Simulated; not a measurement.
The cell is COD entry 9008771, as deposited and not checked against the literature; nothing was relaxed.

An input for YbN: DFT, PBE, all-electron LAPW, scalar-relativistic.

```yaml
crystal:
  lattice:
    - [0.0, 2.3926, 2.3926]
    - [2.3926, 0.0, 2.3926]
    - [2.3926, 2.3926, 0.0]
  atoms:
    - { symbol: Yb, position: [0.0, 0.0, 0.0] }
    - { symbol: "N", position: [0.5, 0.5, 0.5] }
kpoints:
  mp_grid: { grid: [12, 12, 12] }
  band_path:
    path:
      - [0.0, 0.0, 0.0]
      - [0.5, 0.0, 0.5]
      - [0.625, 0.25, 0.625]
      - [0.375, 0.375, 0.75]
      - [0.0, 0.0, 0.0]
      - [0.5, 0.5, 0.5]
      - [0.5, 0.25, 0.75]
      - [0.5, 0.0, 0.5]
    npoints: 8
scf:
  occupations: { method: fermi_dirac, width: 0.05 }
hamiltonian:
  xc: pbe
  pseudopotentials: { kind: all_electron, lapw: { basis_error: 0.00025 } }
output:
  forces: true
  stress: true
  eigenvalues: true
  populations: true
  dos: { projected: true, de: 0.2, e_range: [-14, 8] }
```

Set-up and iterations as logged by the program (the results part is left out, to be predicted):

```
Yb: projections on atomic orbitals take those of the free atom 1s2 2s2 2p6 3s2 3p6 3d10 4s2 4p6 4d10 4f14 5s2 5p6 5d0 6s2, of charge +0.00 (hamiltonian.pseudopotentials.projection_atoms)
N: projections on atomic orbitals take those of the free atom 1s2 2s2 2p3, of charge +0.00 (hamiltonian.pseudopotentials.projection_atoms)
LAPW: plane waves up to 10.023 Å⁻¹, error target 2.5e-4 eV per atom; small_component_spin mean_spin; N in spheres of 0.979 Å, 7 of its electrons in bands, Dirac shells []; Yb in spheres of 1.414 Å, 40 of its electrons in bands, Dirac shells []
Engine: dft
Pseudopotentials: kind: all_electron
Pseudopotential: Yb, LAPW, valence charge 40, Koelling and Harmon's equation, gaussian nucleus
Pseudopotential: N, LAPW, valence charge 7, Koelling and Harmon's equation, gaussian nucleus
Functional definition: PBE
  parameter kappa = 0.804
  parameter beta = 0.06672455060314922
  exchange = pbe_x(kappa = kappa, mu = beta*pi^2/3)
  correlation = pbe_c(beta = beta)
Crystal: 2 atoms, lattice volume = 27.393 Å³
Basis set: ecut = 382.76424812560947 eV, 459 PW (Γ), exchange–correlation at level 2
Bands: 29, of which v1, the nominal top of the filled ones, is band 24 counted from 1 (23 counted from 0)
Symmetry: 48 space group operations
Space group: Fm-3m (ITA 225), of the structure as read, at distance tolerance 3.0e-5 Å
k-points: 72 of 1728
Non-local potential: Yb, projectors of the file, none
Non-local potential: N, projectors of the file, none
Initial density: superposition of atomic densities (chi_scale 0.1, normalization cell)
Initial wavefunctions: plane waves of lowest kinetic energy (no species holds an atomic orbital)
Functional: x = pbe(κ = 0.804, μ = 0.2195149727645171), c = pbe(β = 0.06672455060314922)
iter 1 solved again at ethr=3.34e-2 eV; its pass at ethr=1.00e-1 eV (dr2=1.57e1 eV) is discarded
SCF iter   1: F=—  HF=-384045.406557 eV  |F-HF|=—  |Δ(HF+E_count)|=         —  Δρ=2.03e-1  dr2=1.57e1  ethr=3.34e-2  ⟨swp⟩=2.0  Hψ=12679  notcnv=0
SCF iter   2: F=—  HF=-384101.878174 eV  |F-HF|=—  |Δ(HF+E_count)|=    5.65e1  Δρ=1.77e-1  dr2=1.06e1  ethr=3.34e-2  ⟨swp⟩=2.9  Hψ=6176  notcnv=0
SCF iter   3: F=—  HF=-384054.923542 eV  |F-HF|=—  |Δ(HF+E_count)|=    4.70e1  Δρ=7.58e-2  dr2=1.61e0  ethr=2.25e-2  ⟨swp⟩=2.0  Hψ=6048  notcnv=0
SCF iter   4: F=—  HF=-384037.360583 eV  |F-HF|=—  |Δ(HF+E_count)|=    1.76e1  Δρ=5.65e-2  dr2=1.35e0  ethr=3.43e-3  ⟨swp⟩=3.0  Hψ=7131  notcnv=0
SCF iter   5: F=—  HF=-384035.642216 eV  |F-HF|=—  |Δ(HF+E_count)|=    1.72e0  Δρ=2.60e-2  dr2=2.82e-1  ethr=2.88e-3  ⟨swp⟩=2.0  Hψ=6103  notcnv=0
SCF iter   6: F=—  HF=-384035.787391 eV  |F-HF|=—  |Δ(HF+E_count)|=         —  Δρ=2.13e-2  dr2=1.37e-1  ethr=6.01e-4  ⟨swp⟩=2.0  Hψ=6689  notcnv=0
the basis was enlarged: its passes take 4.6 MiB over the memory plan, 1 of 1 planned eigensolver slots
SCF iter   7: F=—  HF=-384035.701587 eV  |F-HF|=—  |Δ(HF+E_count)|=   8.58e-2  Δρ=1.68e-2  dr2=1.15e-1  ethr=2.91e-4  ⟨swp⟩=2.0  Hψ=6627  notcnv=0
SCF iter   8: F=—  HF=-384035.679322 eV  |F-HF|=—  |Δ(HF+E_count)|=   2.23e-2  Δρ=7.46e-3  dr2=1.52e-2  ethr=2.45e-4  ⟨swp⟩=2.0  Hψ=6026  notcnv=0
SCF iter   9: F=—  HF=-384035.655519 eV  |F-HF|=—  |Δ(HF+E_count)|=   2.38e-2  Δρ=7.23e-3  dr2=1.81e-2  ethr=3.24e-5  ⟨swp⟩=2.0  Hψ=6341  notcnv=0
SCF iter  10: F=—  HF=-384035.646842 eV  |F-HF|=—  |Δ(HF+E_count)|=   8.68e-3  Δρ=3.63e-3  dr2=4.32e-3  ethr=3.24e-5  ⟨swp⟩=2.1  Hψ=5984  notcnv=0
iter 11 solved again at ethr=5.76e-7 eV; its pass at ethr=9.18e-6 eV (dr2=2.71e-4 eV) is discarded
SCF iter  11: F=—  HF=-384035.637573 eV  |F-HF|=—  |Δ(HF+E_count)|=   9.27e-3  Δρ=8.24e-4  dr2=2.71e-4  ethr=5.76e-7  ⟨swp⟩=2.0  Hψ=10561  notcnv=0
SCF iter  12: F=—  HF=-384035.637272 eV  |F-HF|=—  |Δ(HF+E_count)|=   3.02e-4  Δρ=1.29e-4  dr2=7.27e-6  ethr=5.76e-7  ⟨swp⟩=2.0  Hψ=6324  notcnv=0
SCF iter  13: F=—  HF=-384035.637271 eV  |F-HF|=—  |Δ(HF+E_count)|=   1.24e-6  Δρ=3.94e-5  dr2=6.35e-7  ethr=1.55e-8  ⟨swp⟩=2.0  Hψ=6324  notcnv=0
SCF iter  14: F=—  HF=-384035.637270 eV  |F-HF|=—  |Δ(HF+E_count)|=   3.31e-7  Δρ=1.03e-5  dr2=4.12e-8  ethr=1.35e-9  ⟨swp⟩=2.0  Hψ=6324  notcnv=0
SCF iter  15: F=-384035.637270 eV  HF=-384035.637270 eV  |F-HF|=1.94e-8  |Δ(HF+E_count)|=   2.14e-8  Δρ=4.43e-6  dr2=6.75e-9  ethr=8.76e-11  ⟨swp⟩=2.0  Hψ=6324  notcnv=0
```

Where the f shell is localised, expect the real compound to differ from this run without U.

Question: What pressure will this run report?

Answer: 1.31 GPa (positive in compression).

Question: Is there a band gap?

Answer: none: with an odd electron count and no spin polarisation the bands can't all be full, a metal in this set-up (spin order or a larger cell could open a gap).

Run time: the run behind this (2 atoms in its input) needed 35 s of wall time on one thread (processor not recorded). The program was a development build.
